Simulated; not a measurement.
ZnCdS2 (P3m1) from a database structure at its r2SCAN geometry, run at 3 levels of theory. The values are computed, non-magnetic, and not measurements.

The LDA input:
```yaml
crystal:
  lattice:
    - [3.9649157895, 0.0, 0.0]
    - [-1.9824578947, 3.4337177976, 0.0]
    - [0.0, 0.0, 6.5768450722]
  atoms:
    - { symbol: Zn, position: [0.0, 0.0, 0.9999457117] }
    - { symbol: Cd, position: [0.3333333333, 0.6666666667, 0.5066739586] }
    - { symbol: S, position: [0.3333333333, 0.6666666667, 0.8918880102] }
    - { symbol: S, position: [0.0, 0.0, 0.3534923194] }
kpoints:
  mp_grid: { grid: [12, 12, 4] }
  band_path:
    path:
      - [0.0, 0.0, 0.0]
      - [0.5, 0.0, 0.0]
      - [0.3333333333, 0.3333333333, 0.0]
      - [0.0, 0.0, 0.5]
      - [0.5, 0.0, 0.5]
      - [0.3333333333, 0.3333333333, 0.5]
    npoints: 1
hamiltonian:
  xc: lda
scf:
  occupations: { method: fixed }
  n_extra_bands: 5
output:
  forces: true
  stress: true
  eigenvalues: true
```

Main results, then, where recorded, the levels near the gap in eV from the Fermi energy (columns number the bands from 0), one row a point of the path (Γ, M, K, A, L, H):
```
Crystal: 4 atoms, lattice volume = 89.540 Å³
Symmetry: 6 space group operations
Space group: P3m1 (ITA 156)
```
```
Basis set: ecut = 420 eV, 1761 PW (Γ)
k-points: 69 of 576 (time reversal used)
SCF converged after 8 iterations
Free energy (F): -13105.889021 eV
Fermi energy:    6.160496 eV
--- Forces (eV/Å), atoms counted from 1 ---
  atom   1  Zn      0.00000      0.00000      0.01475
  atom   2  Cd      0.00000      0.00000    -0.05711
  atom   3  S       0.00000      0.00000    -0.05312
  atom   4  S       0.00000      0.00000      0.09549
--- Stress (GPa, compression-positive) ---
       -3.812388       0.000000       0.000000
        0.000000      -3.812388       0.000000
        0.000000       0.000000      -4.011547
  P = ⅓ Tr σ = -3.8788 GPa (-38.788 kbar)
```
```tsv
band_18	band_19	band_20	band_21	band_22	band_23	band_24
-0.991	-0.264	0.000	0.000	1.129	2.746	6.063
-3.081	-2.169	-1.654	-0.774	3.314	3.755	4.746
-3.584	-2.251	-2.166	-1.845	4.020	5.034	5.233
-0.779	-0.779	-0.250	-0.250	2.523	3.185	5.261
-1.813	-1.720	-1.533	-1.222	2.927	3.282	4.627
-3.074	-2.521	-1.441	-1.291	3.932	4.187	5.481
```

With LDA the gap is 1.13 eV and direct, at Γ.

Problem. Another run on the same cell gave
```
Basis set: ecut = 420 eV, 1761 PW (Γ)
k-points: 69 of 576 (time reversal used)
SCF converged after 9 iterations
Free energy (F): -13383.189344 eV
Fermi energy:    6.457524 eV
--- Forces (eV/Å), atoms counted from 1 ---
  atom   1  Zn      0.00000      0.00000    -0.04055
  atom   2  Cd      0.00000      0.00000      0.01873
  atom   3  S       0.00000      0.00000    -0.02650
  atom   4  S       0.00000      0.00000      0.04831
--- Stress (GPa, compression-positive) ---
        1.673377       0.000000       0.000000
        0.000000       1.673377       0.000000
        0.000000       0.000000       1.735666
  P = ⅓ Tr σ = 1.6941 GPa (16.941 kbar)
```
```tsv
band_36	band_37	band_38	band_39	band_40	band_41	band_42	band_43	band_44	band_45	band_46	band_47	band_48	band_49
-0.973	-0.973	-0.271	-0.271	-0.035	-0.035	0.000	0.000	1.374	1.374	2.956	2.956	6.090	6.090
-3.030	-3.030	-2.153	-2.153	-1.621	-1.621	-0.779	-0.779	3.502	3.502	3.951	3.951	4.920	4.920
-3.532	-3.513	-2.227	-2.215	-2.131	-2.128	-1.836	-1.795	4.195	4.250	5.164	5.192	5.346	5.378
-0.802	-0.802	-0.763	-0.763	-0.286	-0.286	-0.243	-0.243	2.723	2.723	3.392	3.392	5.446	5.446
-1.804	-1.804	-1.702	-1.702	-1.520	-1.520	-1.214	-1.214	3.139	3.139	3.492	3.492	4.791	4.791
-3.028	-3.019	-2.496	-2.440	-1.439	-1.429	-1.295	-1.286	4.112	4.130	4.338	4.394	5.626	5.707
```
Which level of theory and mesh gave it?

Solution. It is PBE+SOC, on 12×12×4; the blocks that differ from the first input, but for the band path:
```yaml
hamiltonian:
  xc: pbe
scf:
  occupations: { method: fixed }
  n_extra_bands: 10
magnetization:
  noncollinear: true
  spin_orbit: true
```
The PBE+SOC gap is direct at Γ: 1.37 eV. The mean pressure at these positions is +1.69 GPa, compression counted positive.

HSE06. Against the first input these blocks differ (the band path and keys that only write files left aside):
```yaml
kpoints:
  mp_grid: { grid: [6, 6, 4] }
hamiltonian:
  xc: hse06
```

```
Basis set: ecut = 420 eV, 1761 PW (Γ)
k-points: 24 of 144 (time reversal used)
Exchange kernel: α = 0.2500, screened, ω = 0.2079 Å⁻¹, Wigner–Seitz truncation, v(0) = 1046.7468 eV·Å³, q-mesh 6×6×4
hybrid outer 1: dexx = +1.928e-2 eV, tail = 6.88e-5 eV
hybrid outer 2: dexx = +1.336e-6 eV, tail = 5.15e-8 eV, Δε = 3.37e-3 eV, ΔF = 8.36e-3 eV/Å
hybrid outer 3: dexx = +8.802e-10 eV, tail = 8.18e-10 eV, Δε = 1.52e-4 eV, ΔF = 2.76e-4 eV/Å
hybrid SCF converged: 3 outer / 14 inner (+3 warm-up)
Free energy (F): -13385.471849 eV
Fermi energy:    5.770692 eV
--- Forces (eV/Å), atoms counted from 1 ---
  atom   1  Zn      0.00000      0.00000    -0.03179
  atom   2  Cd      0.00000      0.00000    -0.02035
  atom   3  S       0.00000      0.00000    -0.08481
  atom   4  S       0.00000      0.00000      0.13691
--- Stress (GPa, compression-positive) ---
        0.784879       0.000000       0.000000
        0.000000       0.784879       0.000000
        0.000000       0.000000       0.674144
  P = ⅓ Tr σ = 0.7480 GPa (7.480 kbar)
```
```tsv
band_18	band_19	band_20	band_21	band_22	band_23	band_24
-1.054	-0.262	0.000	0.000	2.489	4.121	7.464
-3.206	-2.276	-1.706	-0.819	4.632	5.130	5.933
-3.744	-2.350	-2.266	-1.949	5.187	6.541	6.784
-0.836	-0.836	-0.255	-0.255	3.926	4.550	6.595
-1.904	-1.797	-1.589	-1.285	4.233	4.575	5.954
-3.216	-2.644	-1.515	-1.339	5.334	5.541	6.727
```

HSE06 gives a direct gap of 2.49 eV at Γ. The mean pressure at these positions is +0.7 GPa, compression counted positive. (The program warns that its thresholds are loose for a hybrid's stress.)

Small level splittings and stresses of the hybrids carry the error of their coarser meshes.

Totals of different functionals, or with and without spin-orbit coupling, can't be compared.

Only the levels marked +SOC include spin-orbit coupling.

The meshes of the hybrids are coarse, so their gaps aren't converged to the digits shown.

Time and hardware: 6 timed runs behind this (inputs of 4 atoms) took 7.9 s to 2.7 min of wall time each (median 25 s), on 2 threads of Arm Neoverse V2. Of these: LDA single point, 7.9 s; PBE relaxation, 8.2 s; PBE band structure, 12 s; r2SCAN relaxation, 37 s; HSE06 single point, 2.7 min. Launch command: `dft run input.yaml --threads 2 --pin off --max-ram 2211MiB --backend cpu --events-out ev --progress --plain --runs-dir out`. Each time covers all that its run computed. The hosts were shared, and the program was a development build.
